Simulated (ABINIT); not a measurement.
A calculation with ABINIT 10.8.3 (patched build) of ZrTiN2 (native input, structure typed inline):

The input run.abi:

```
# Pseudopotentials
pp_dirpath "./"
pseudos "Zr.GGA_PBE-JTH.xml, Ti.GGA_PBE-JTH.xml, N.GGA_PBE-JTH.xml"

# Structure
acell 5.4312439082 5.4312439082 5.4312439082 Angstrom
rprim
     0.2897885182     0.1673094790     0.9423535180
    -0.2897885182     0.1673094790     0.9423535180
     0.0000000000    -0.3346189580     0.9423535180
ntypat 3
znucl 40 22 7
natom 4
typat 1 2 3 3
xred
     0.5000000000     0.5000000000     0.5000000000
     0.0000000000     0.0000000000     0.0000000000
     0.2563260000     0.2563260000     0.2563260000
     0.7436740000     0.7436740000     0.7436740000

# Plane-wave basis
ecut 707.496042 eV
pawecutdg 48.0

# k points
kptopt 1
ngkpt 10 10 10
nshiftk 1
shiftk 0.0 0.0 0.0

# Exchange and correlation
ixc 11

# Bands and occupations
nband 21
occopt 3
tsmear 0.00183747

# SCF cycle
nstep 100
tolvrs 1.0e-9

# Output
iomode 3
prtwf 0
prtden 0
prteig 0
prtebands 0
enunit 2
```

Potentials or basis: JTH PAW PBE v2.0.

Run with:

```sh
$ abinit run.abi > log 2>&1
```

The cell comes from a database or a generator and needn't be the stable form of this composition.

Task: Write the same calculation in another form: ASE script, structure typed inline.

Result: As run:

Contents of run.py:

```python
import json, os
import numpy as np
from ase.units import GPa
from ase.calculators.abinit import Abinit, AbinitProfile
from ase import Atoms

atoms = Atoms(['Zr', 'Ti', 'N', 'N'],
              cell=[[1.5739121241, 0.9086985885, 5.1181518042], [-1.5739121241, 0.9086985885, 5.1181518042], [0.0, -1.8173971771, 5.1181518042]],
              scaled_positions=[[0.5, 0.5, 0.5], [0.0, 0.0, 0.0], [0.256326, 0.256326, 0.256326], [0.743674, 0.743674, 0.743674]],
              pbc=True)

profile = AbinitProfile(command='abinit', pp_paths=[os.path.abspath('pseudos')])
params = dict(
    pps='pawxml', xc='PBE',
    ecut=707.496,
    pawecutdg=1306.1465,
    kptopt=1,
    ngkpt=[10, 10, 10],
    nshiftk=1,
    shiftk=[0.0, 0.0, 0.0],
    ixc=11,
    nband=21,
    occopt=3,
    tsmear=0.05,
    nstep=100,
    tolvrs=1e-09,
    prtwf=0,
    prtden=0,
)

atoms.calc = Abinit(profile=profile, directory='run', **params)
energy = atoms.get_potential_energy()
forces = atoms.get_forces()
stress = atoms.get_stress()
print(f'energy {energy:.6f} eV')
print('forces (eV/A)')
print(np.round(forces, 5))
print('stress (GPa, Voigt, tension positive)', np.round(stress / GPa, 4))
json.dump(dict(energy=energy, forces=forces.tolist(), stress=stress.tolist(), cell=atoms.cell.tolist(), frac=atoms.get_scaled_positions(wrap=False).tolist()), open('results.json', 'w'))
```

Potentials or basis: JTH PAW PBE v2.0.

Run with:

```sh
$ python run.py
```

Both were run:

|  | native input, structure typed inline | ASE script, structure typed inline |
| --- | --- | --- |
| Pressure | -2.8 GPa | -2.8 GPa |
| Largest force | 0.226 eV/Å | 0.226 eV/Å |
| Band gap on the k mesh | none (metal or under the smearing width) | none (metal or under the smearing width) |
| Valence electrons inside the program's atomic spheres | Zr 9.10; Ti 10.26; N 2.55 | Zr 9.10; Ti 10.26; N 2.55 |

Keys that steer only the numerical path or the files written may differ.

Run times: of two timed runs behind this (PBE single point; inputs of 4 atoms), the shorter took 7.9 min of wall time and the longer 8.4 min, on one thread of Arm Neoverse V1. The hosts were shared with other jobs.
